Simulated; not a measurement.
A crystal relaxed with r2SCAN in a PAW code has space group I4/mmm (No. 139) and a = 3.902 Å, c = 20.343 Å.

| atom | site | x | y | z |
| --- | --- | --- | --- | --- |
| Sr | 4e | 0.0000 | 0.0000 | 0.3157 |
| Sr | 2b | 0.5000 | 0.5000 | 0.0000 |
| Ti | 4e | 0.0000 | 0.0000 | 0.0976 |
| Xx | 8g | 0.5000 | 0.0000 | 0.4039 |
| Xx | 4e | 0.5000 | 0.5000 | 0.3064 |
| Xx | 2a | 0.0000 | 0.0000 | 0.0000 |

The r2SCAN gap is indirect, 2.35 eV (X to Γ), below the direct gap of 2.62 eV at Γ. The HSE06 gap is indirect, 3.44 eV (X to Γ), below the direct gap of 3.73 eV at Γ. PBE gives an indirect gap of 1.97 eV, from X to Γ; the least direct gap is 2.23 eV at Γ. Meshes: r2SCAN 10×10×10, HSE06 6×6×6, PBE 10×10×10. r2SCAN's ε∞ is 5.0 along x and y, 4.8 along z.

Problem. Which element is Xx?
A. O
B. S
C. Se
D. Te

Solution. A. Xx is O: a 12-atom cell of Sr3Ti2O7 (I4/mmm) from a materials database. Around Sr lie 9 O at 2.48–2.77 Å; around Sr lie 12 O at 2.76 Å; around Ti lie 6 O at 1.95–1.98 Å; around O lie 2 Ti at 1.95 Å and 4 Sr at 2.65–2.76 Å; around O lie 1 Ti at 1.95 Å and 5 Sr at 2.48–2.77 Å; around O lie 2 Ti at 1.98 Å and 4 Sr at 2.76 Å.

Calculated for a static, non-magnetic cell.

Spin-orbit coupling is left out.

For a response run the program warns that the ground state's bands aren't all converged, so ε∞ carries an extra error.

Timing: 7 timed runs behind this (inputs of 12 atoms) took 8.6 s to 6.9 min of wall time each (median 26 s), on one NVIDIA H100 GPU, with 2 threads of AMD EPYC 7R13 (Zen 3). Among them: PBE band structure, 8.6 s; r2SCAN single point, 15 s; r2SCAN relaxation, 26 s; HSE06 single point, 3.5 min. The times give a sense of scale, and aren't a controlled comparison. The hosts were shared with other jobs. The program was a development build.
